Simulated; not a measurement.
Density of states of BeCo (Pm-3m, a = 2.573 Å, b = 2.573 Å, c = 2.573 Å, α = 90.00°, β = 90.00°, γ = 90.00°), in states per eV and primitive cell, averaged over bins of 0.3 eV. All numbers below come from DFT r2SCAN, scalar-relativistic, plane waves, PAW.

Cutoff 500 eV; k points 16×16×16 on the computed 2-atom cell (Γ-centred); Gaussian smearing, width 0.10 eV; collinear spin from starting moments 0 0.56 μB.

The cell is relaxed at this level. The states (both spins) are summed by tetrahedra on a 24×24×24 mesh at the self-consistent density. Energies are bin centres; the table starts no lower than −8 eV and ends at 6 eV, or lower where the solved bands end.

It is a metal at this level.

```csv
E − E_F (eV),total,Co 3d down,Co 3d up,Co 4s down,Co 4s up,Be 2s up,Be 2s down
-7.90,0.23,0.00,0.00,0.06,0.06,0.04,0.05
-7.60,0.25,0.01,0.01,0.07,0.07,0.05,0.05
-7.30,0.28,0.01,0.01,0.07,0.07,0.05,0.05
-7.00,0.31,0.01,0.01,0.08,0.08,0.05,0.06
-6.70,0.35,0.02,0.02,0.09,0.09,0.06,0.06
-6.40,0.40,0.03,0.03,0.10,0.10,0.06,0.06
-6.10,0.40,0.03,0.04,0.10,0.10,0.06,0.06
-5.80,0.40,0.04,0.05,0.09,0.09,0.06,0.06
-5.50,0.42,0.05,0.06,0.08,0.08,0.07,0.06
-5.20,0.48,0.06,0.10,0.07,0.07,0.08,0.07
-4.90,0.86,0.10,0.36,0.06,0.05,0.16,0.09
-4.60,1.24,0.32,0.36,0.04,0.02,0.18,0.26
-4.30,0.85,0.29,0.20,0.04,0.04,0.08,0.13
-4.00,0.91,0.17,0.39,0.05,0.08,0.07,0.07
-3.70,1.42,0.35,0.59,0.08,0.11,0.06,0.06
-3.40,1.61,0.49,0.64,0.10,0.08,0.05,0.05
-3.10,1.84,0.55,0.89,0.08,0.03,0.04,0.05
-2.80,1.89,0.54,1.06,0.03,0.01,0.01,0.04
-2.50,2.20,0.99,0.95,0.01,0.00,0.01,0.02
-2.20,1.61,0.96,0.40,0.00,0.00,0.01,0.01
-1.90,2.10,0.65,1.19,0.00,0.01,0.02,0.01
-1.60,1.87,0.29,1.35,0.00,0.02,0.04,0.01
-1.30,3.14,1.22,1.66,0.01,0.04,0.03,0.03
-1.00,3.21,0.99,2.03,0.01,0.04,0.04,0.01
-0.70,3.08,1.44,1.42,0.03,0.03,0.03,0.02
-0.40,2.63,1.94,0.46,0.04,0.02,0.03,0.03
-0.10,1.92,1.47,0.25,0.03,0.02,0.02,0.03
0.20,1.37,1.01,0.21,0.02,0.01,0.02,0.02
0.50,0.49,0.24,0.12,0.02,0.01,0.02,0.02
0.80,0.41,0.19,0.09,0.01,0.01,0.01,0.01
1.10,0.43,0.14,0.14,0.01,0.03,0.01,0.01
1.40,0.75,0.12,0.34,0.01,0.12,0.02,0.01
1.70,0.75,0.23,0.19,0.05,0.08,0.03,0.01
2.00,0.91,0.37,0.14,0.11,0.06,0.03,0.02
2.30,0.68,0.21,0.10,0.07,0.05,0.03,0.03
2.60,0.58,0.14,0.08,0.05,0.04,0.03,0.03
2.90,0.51,0.11,0.06,0.04,0.03,0.03,0.03
3.20,0.45,0.08,0.05,0.03,0.03,0.02,0.03
3.50,0.41,0.06,0.04,0.03,0.02,0.02,0.02
3.80,0.36,0.05,0.03,0.02,0.02,0.02,0.02
4.10,0.32,0.04,0.02,0.02,0.01,0.01,0.02
4.40,0.28,0.03,0.02,0.01,0.01,0.01,0.01
4.70,0.24,0.02,0.01,0.01,0.01,0.01,0.01
5.00,0.19,0.02,0.01,0.01,0.01,0.01,0.01
5.30,0.14,0.01,0.01,0.01,0.00,0.01,0.01
5.60,0.11,0.01,0.00,0.00,0.00,0.00,0.00
```

The columns after the total are the Löwdin projections on the occupied valence shells of the potentials. The rest of the total lies in shells that are empty in the free atom, which aren't projected, and between the atoms.

The state reached may not be the lowest one.

Only this magnetic start was tried.

Cost: 1 run of about 0.66 core-minutes, on Arm Neoverse V1 (shared hosts).